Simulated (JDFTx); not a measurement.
# HfCo (Pm-3m) in JDFTx: reference runs

How does HfCo come out in PBE? The cell is run as given.

Everything below comes from runs of JDFTx 1.7.0 (patched build). Logs are shortened: lines on timing, memory, paths and dates and some standing lists are left out, and cuts for length are marked. The log counts tension as positive stress, the text compression.

### 1 Starting point

Symmetry: Pm-3m, No. 221, cubic system. The conventional cell has a = 3.164 Å, b = 3.164 Å, c = 3.164 Å, α = 90.00°, β = 90.00°, γ = 90.00°. Around Hf (site symmetry m-3m) lie 8 Co at 2.74 Å. Around Co (site symmetry m-3m) lie 8 Hf at 2.74 Å.

### 2 Single point, PBE, collinear spin, ferromagnetic start

HfCo.in reads:

```
lattice \
    5.9790934583     0.0000000000     0.0000000000 \
    0.0000000000     5.9790934583     0.0000000000 \
    0.0000000000     0.0000000000     5.9790934583
coords-type Lattice
ion Hf     0.5000000000     0.5000000000     0.5000000000 1
ion Co     0.0000000000     0.0000000000     0.0000000000 1

ion-species pseudo/Hf.upf
ion-species pseudo/Co.upf
elec-cutoff 48 384
elec-ex-corr gga-PBE
kpoint-folding 8 8 8
elec-smearing Fermi 0.0018374661
elec-n-bands 22
spintype z-spin
initial-magnetic-moments Co 2
elec-initial-magnetization 2 no
electronic-SCF nIterations 100 energyDiffThreshold 1e-09
electronic-minimize nIterations 30 energyDiffThreshold 1e-7
converge-empty-states yes
forces-output-coords Cartesian

dump-name run.$VAR
dump End Ecomponents EigStats BandEigs Kpoints Forces Stress
```

Potentials or basis: PseudoDojo-SR-PBE-0.5-standard.

Run with:

```sh
$ jdftx -c 1 -i HfCo.in -o HfCo.out
```

Log:

```text
*************** JDFTx 1.7.0 (patched build) ***************

[... 9 lines left out ...]
---------- Initializing the Grid ----------
R =
[      5.97909            0            0  ]
[            0      5.97909            0  ]
[            0            0      5.97909  ]
unit cell volume = 213.75
G =
[    1.05086          0          0  ]
[          0    1.05086          0  ]
[          0          0    1.05086  ]
Minimum fftbox size, Smin = [  56  56  56  ]
Chosen fftbox size, S = [  56  56  56  ]

---------- Initializing tighter grid for wavefunction operations ----------
R =
[      5.97909            0            0  ]
[            0      5.97909            0  ]
[            0            0      5.97909  ]
unit cell volume = 213.75
G =
[    1.05086          0          0  ]
[          0    1.05086          0  ]
[          0          0    1.05086  ]
Minimum fftbox size, Smin = [  40  40  40  ]
Chosen fftbox size, S = [  40  40  40  ]

---------- Exchange Correlation functional ----------
Initalized PBE GGA exchange.
Initalized PBE GGA correlation.

---------- Setting up pseudopotentials ----------
Width of ionic core gaussian charges (only for fluid interactions / plotting) set to 0

Reading pseudopotential file 'pseudo/Hf.upf':
  'Hf' pseudopotential, 'PBE' functional
  Generated using ONCVPSP code by D. R. Hamann
  12 valence electrons, 4 orbitals, 8 projectors, 1001 radial grid points, with lMax = 3
    5S    l: 0   occupation:  2.0   eigenvalue: -2.462799
    5P    l: 1   occupation:  6.0   eigenvalue: -1.307320
    5D    l: 2   occupation:  2.0   eigenvalue: -0.098817
    6S    l: 0   occupation:  2.0   eigenvalue: -0.187732
  Core radius for overlap checks: 2.38 bohrs.

Reading pseudopotential file 'pseudo/Co.upf':
  'Co' pseudopotential, 'PBE' functional
  Generated using ONCVPSP code by D. R. Hamann
  17 valence electrons, 4 orbitals, 6 projectors, 1001 radial grid points, with lMax = 2
    3S    l: 0   occupation:  2.0   eigenvalue: -3.763303
    3P    l: 1   occupation:  6.0   eigenvalue: -2.412101
    3D    l: 2   occupation:  7.0   eigenvalue: -0.301498
    4S    l: 0   occupation:  2.0   eigenvalue: -0.201022
  Core radius for overlap checks: 1.60 bohrs.

Initialized 2 species with 2 total atoms.

Folded 1 k-points by 8x8x8 to 512 k-points.

---------- Setting up k-points, bands, fillings ----------
Reduced to 35 k-points under symmetry.
Computing the number of bands and number of electrons
Calculating initial fillings.
nElectrons:  29.000000   nBands: 22   nStates: 70

----- Setting up reduced wavefunction bases (one per k-point) -----
average nbasis = 3396.604 , ideal nbasis = 3395.173

---------- Setting up ewald sum ----------
Optimum gaussian width for ewald sums = 2.125072 bohr.
Real space sum over 1331 unit cells with max indices [  5  5  5  ]
Reciprocal space sum over 2197 terms with max indices [  6  6  6  ]

---------- Allocating electronic variables ----------
Initializing wave functions:  linear combination of atomic orbitals
Note: number of bands (22) exceeds available atomic orbitals (20)
Hf pseudo-atom occupations:   s ( 2 2 )  p ( 6 )  d ( 2 )
Co (M=2) pseudo-atom majority spin occupations:   s ( 1 0.5 )  p ( 3 )  d ( 5 )
Co (M=2) pseudo-atom minority spin occupations:   s ( 1 0 )  p ( 3 )  d ( 3.5 )
	FillingsUpdate:  mu: +0.879636974  nElectrons: 29.000000  magneticMoment: [ Abs: 0.13256  Tot: +0.12562 ]
LCAOMinimize: Iter:   0  F: -184.7650192747775577  |grad|_K:  2.757e-02  alpha:  1.000e+00
	FillingsUpdate:  mu: +0.886764723  nElectrons: 29.000000  magneticMoment: [ Abs: 0.08093  Tot: -0.08086 ]
LCAOMinimize: Iter:   1  F: -189.1771554771667923  |grad|_K:  8.175e-03  alpha:  3.180e-01  linmin: -6.114e-02  cgtest:  1.511e+00
LCAOMinimize: Encountered beta<0, resetting CG.
[... 33 lines of inner loops ...]
LCAOMinimize: Iter:  13  F: -192.5091995054946779  |grad|_K:  6.098e-06  alpha:  2.476e-01  linmin:  6.666e-05  cgtest: -2.955e-03
	FillingsUpdate:  mu: +0.664584463  nElectrons: 29.000000  magneticMoment: [ Abs: 0.20154  Tot: +0.20113 ]
LCAOMinimize: Iter:  14  F: -192.5091996723004399  |grad|_K:  4.412e-06  alpha:  2.650e-01  linmin: -8.663e-07  cgtest:  5.315e-03
LCAOMinimize: Converged (|Delta F|<1.000000e-06 for 2 iters).

-------- Electronic minimization -----------
Will mix electronic density at each iteration.
	FillingsUpdate:  mu: +0.664584463  nElectrons: 29.000000  magneticMoment: [ Abs: 0.20154  Tot: +0.20113 ]
	FillingsUpdate:  mu: +0.655273444  nElectrons: 29.000000  magneticMoment: [ Abs: 0.20154  Tot: +0.20113 ]
SCF: Cycle:  0   F: -192.476629567351779   dF: +3.257e-02   |Residual|: 3.214e-01   |deigs|: 4.883e-02
	FillingsUpdate:  mu: +0.594221536  nElectrons: 29.000000  magneticMoment: [ Abs: 0.21984  Tot: +0.19809 ]
SCF: Cycle:  1   F: -191.799884138481900   dF: +6.767e-01   |Residual|: 6.197e-01   |deigs|: 8.481e-02
	FillingsUpdate:  mu: +0.634612154  nElectrons: 29.000000  magneticMoment: [ Abs: 0.17536  Tot: +0.15517 ]
SCF: Cycle:  2   F: -192.595004291204162   dF: -7.951e-01   |Residual|: 8.913e-02   |deigs|: 6.438e-02
	FillingsUpdate:  mu: +0.628226438  nElectrons: 29.000000  magneticMoment: [ Abs: 0.15187  Tot: +0.07863 ]
SCF: Cycle:  3   F: -192.600890047293660   dF: -5.886e-03   |Residual|: 2.510e-02   |deigs|: 1.240e-02
	FillingsUpdate:  mu: +0.626294721  nElectrons: 29.000000  magneticMoment: [ Abs: 0.13354  Tot: +0.08435 ]
SCF: Cycle:  4   F: -192.601335251980998   dF: -4.452e-04   |Residual|: 1.987e-02   |deigs|: 3.330e-03
	FillingsUpdate:  mu: +0.627632752  nElectrons: 29.000000  magneticMoment: [ Abs: 0.12362  Tot: +0.08394 ]
SCF: Cycle:  5   F: -192.602174689466693   dF: -8.394e-04   |Residual|: 7.799e-03   |deigs|: 2.068e-03
	FillingsUpdate:  mu: +0.627446345  nElectrons: 29.000000  magneticMoment: [ Abs: 0.11690  Tot: +0.08372 ]
SCF: Cycle:  6   F: -192.602315691137022   dF: -1.410e-04   |Residual|: 2.782e-03   |deigs|: 4.561e-04
	FillingsUpdate:  mu: +0.627444740  nElectrons: 29.000000  magneticMoment: [ Abs: 0.11511  Tot: +0.08227 ]
SCF: Cycle:  7   F: -192.602315667286149   dF: +2.385e-08   |Residual|: 2.755e-03   |deigs|: 3.266e-05
	FillingsUpdate:  mu: +0.627494276  nElectrons: 29.000000  magneticMoment: [ Abs: 0.10712  Tot: +0.07668 ]
SCF: Cycle:  8   F: -192.602309667802416   dF: +5.999e-06   |Residual|: 3.128e-03   |deigs|: 9.323e-05
	FillingsUpdate:  mu: +0.627493133  nElectrons: 29.000000  magneticMoment: [ Abs: 0.09730  Tot: +0.07059 ]
SCF: Cycle:  9   F: -192.602323804604367   dF: -1.414e-05   |Residual|: 2.139e-03   |deigs|: 1.168e-04
	FillingsUpdate:  mu: +0.627470706  nElectrons: 29.000000  magneticMoment: [ Abs: 0.09177  Tot: +0.06723 ]
SCF: Cycle: 10   F: -192.602331402526715   dF: -7.598e-06   |Residual|: 1.224e-03   |deigs|: 8.956e-05
	FillingsUpdate:  mu: +0.627515088  nElectrons: 29.000000  magneticMoment: [ Abs: 0.07273  Tot: +0.05460 ]
SCF: Cycle: 11   F: -192.602333008199452   dF: -1.606e-06   |Residual|: 8.575e-04   |deigs|: 1.709e-04
	FillingsUpdate:  mu: +0.627512123  nElectrons: 29.000000  magneticMoment: [ Abs: 0.06011  Tot: +0.04572 ]
SCF: Cycle: 12   F: -192.602334919020990   dF: -1.911e-06   |Residual|: 1.567e-04   |deigs|: 1.272e-04
	FillingsUpdate:  mu: +0.627516935  nElectrons: 29.000000  magneticMoment: [ Abs: 0.05836  Tot: +0.04441 ]
SCF: Cycle: 13   F: -192.602334972428508   dF: -5.341e-08   |Residual|: 1.541e-04   |deigs|: 1.695e-05
	FillingsUpdate:  mu: +0.627544927  nElectrons: 29.000000  magneticMoment: [ Abs: 0.04914  Tot: +0.03747 ]
SCF: Cycle: 14   F: -192.602335061810322   dF: -8.938e-08   |Residual|: 8.461e-05   |deigs|: 8.804e-05
	FillingsUpdate:  mu: +0.627552633  nElectrons: 29.000000  magneticMoment: [ Abs: 0.04579  Tot: +0.03499 ]
SCF: Cycle: 15   F: -192.602335094373785   dF: -3.256e-08   |Residual|: 6.392e-05   |deigs|: 3.212e-05
	FillingsUpdate:  mu: +0.627560955  nElectrons: 29.000000  magneticMoment: [ Abs: 0.04191  Tot: +0.03204 ]
SCF: Cycle: 16   F: -192.602335117010597   dF: -2.264e-08   |Residual|: 5.079e-05   |deigs|: 3.680e-05
	FillingsUpdate:  mu: +0.627569116  nElectrons: 29.000000  magneticMoment: [ Abs: 0.03762  Tot: +0.02866 ]
SCF: Cycle: 17   F: -192.602335135736496   dF: -1.873e-08   |Residual|: 3.424e-05   |deigs|: 4.124e-05
	FillingsUpdate:  mu: +0.627574863  nElectrons: 29.000000  magneticMoment: [ Abs: 0.03427  Tot: +0.02602 ]
SCF: Cycle: 18   F: -192.602335146422234   dF: -1.069e-08   |Residual|: 1.823e-05   |deigs|: 3.193e-05
	FillingsUpdate:  mu: +0.627576019  nElectrons: 29.000000  magneticMoment: [ Abs: 0.03325  Tot: +0.02519 ]
SCF: Cycle: 19   F: -192.602335152848696   dF: -6.426e-09   |Residual|: 1.416e-05   |deigs|: 1.117e-05
	FillingsUpdate:  mu: +0.627576419  nElectrons: 29.000000  magneticMoment: [ Abs: 0.03298  Tot: +0.02502 ]
SCF: Cycle: 20   F: -192.602335155971616   dF: -3.123e-09   |Residual|: 2.265e-05   |deigs|: 5.617e-06
	FillingsUpdate:  mu: +0.627574870  nElectrons: 29.000000  magneticMoment: [ Abs: 0.03403  Tot: +0.02576 ]
SCF: Cycle: 21   F: -192.602335155518546   dF: +4.531e-10   |Residual|: 4.588e-05   |deigs|: 1.048e-05
	FillingsUpdate:  mu: +0.627577979  nElectrons: 29.000000  magneticMoment: [ Abs: 0.03206  Tot: +0.02433 ]
SCF: Cycle: 22   F: -192.602335159661379   dF: -4.143e-09   |Residual|: 3.260e-05   |deigs|: 2.651e-05
	FillingsUpdate:  mu: +0.627579744  nElectrons: 29.000000  magneticMoment: [ Abs: 0.03082  Tot: +0.02342 ]
SCF: Cycle: 23   F: -192.602335161637569   dF: -1.976e-09   |Residual|: 2.378e-05   |deigs|: 1.562e-05
	FillingsUpdate:  mu: +0.627580446  nElectrons: 29.000000  magneticMoment: [ Abs: 0.03040  Tot: +0.02308 ]
SCF: Cycle: 24   F: -192.602335162491215   dF: -8.536e-10   |Residual|: 2.756e-05   |deigs|: 5.596e-06
	FillingsUpdate:  mu: +0.627585217  nElectrons: 29.000000  magneticMoment: [ Abs: 0.02688  Tot: +0.02049 ]
SCF: Cycle: 25   F: -192.602335166557424   dF: -4.066e-09   |Residual|: 7.867e-06   |deigs|: 3.331e-05
	FillingsUpdate:  mu: +0.627585191  nElectrons: 29.000000  magneticMoment: [ Abs: 0.02691  Tot: +0.02051 ]
SCF: Cycle: 26   F: -192.602335166906784   dF: -3.494e-10   |Residual|: 1.268e-05   |deigs|: 3.834e-06
	FillingsUpdate:  mu: +0.627585423  nElectrons: 29.000000  magneticMoment: [ Abs: 0.02673  Tot: +0.02038 ]
SCF: Cycle: 27   F: -192.602335167218229   dF: -3.114e-10   |Residual|: 1.508e-05   |deigs|: 3.166e-06
SCF: Converged (|Delta E|<1.000000e-09 for 2 iters).

Setting wave functions to eigenvectors of Hamiltonian
Converging empty states (this may take a while): |deigs|: 1.230e-04

# Stress tensor in Cartesian coordinates [Eh/a0^3]:
[  5.69777e-05            0            0  ]
[            0  5.69777e-05            0  ]
[            0            0  5.69777e-05  ]

# Ionic positions in lattice coordinates:
ion Hf   0.500000000000000   0.500000000000000   0.500000000000000 1
ion Co   0.000000000000000   0.000000000000000   0.000000000000000 1

# Forces in Cartesian coordinates:
force Hf  -0.000000000000000  -0.000000000000000  -0.000000000000000 1
force Co  -0.000000000000000   0.000000000000000   0.000000000000000 1

# Energy components:
   Eewald =     -130.0982912574228010
       EH =       53.1784760569067103
     Eloc =     -156.4202277584068099
      Enl =      -16.0777095312179199
      Exc =      -42.2932190453147925
 Exc_core =       16.8755518082395923
       KE =       82.2337928276804746
-------------------------------------
     Etot =     -192.6016268995355176
       TS =        0.0007082676827113
-------------------------------------
        F =     -192.6023351672182287

IonicMinimize: Iter:   0  F: -192.602335167218229  |grad|_K:  0.000e+00
IonicMinimize: Converged (|grad|_K<1.000000e-04).

#--- Lowdin population analysis ---
# oxidation-state Hf -0.026
# magnetic-moments Hf -0.001
# oxidation-state Co +0.290
# magnetic-moments Co +0.023

Dumping 'run.eigStats' ...
	eMin: -2.858960 at state 0 ( [ +0.000000 +0.000000 +0.000000 ] spin 1 )
	HOMO: +0.622466 at state 43 ( [ +0.000000 +0.125000 +0.500000 ] spin -1 )
	mu  : +0.627586
	LUMO: +0.628349 at state 10 ( [ +0.000000 +0.250000 +0.375000 ] spin 1 )
	eMax: +1.139119 at state 4 ( [ +0.000000 +0.000000 +0.500000 ] spin 1 )
	HOMO-LUMO gap: +0.005883
	Optical gap  : +0.012211 at state 59 ( [ +0.125000 +0.500000 +0.500000 ] spin -1 )
Done!
[note: the HOMO, LUMO and gaps printed at the end count levels as full or empty at half filling, so they show a gap where a level is partly filled]
```

It took 7.7 min on 1 thread of Arm Neoverse V1, shared host; peak memory 0.32 GiB.

What came out:

* Free energy: -5240.9765 eV
* Pressure: -1.7 GPa
* Band gap on the k mesh: none (metal or under the smearing width)
* Net moment: 0.02 μB per cell
* Absolute moment: 0.03 μB per cell
* Site moments: Hf -0.00; Co +0.02 μB

Caveat: the starting moments collapsed, and a magnetic state may lie lower. The run has no spin-orbit coupling, so splittings on Hf are missing.
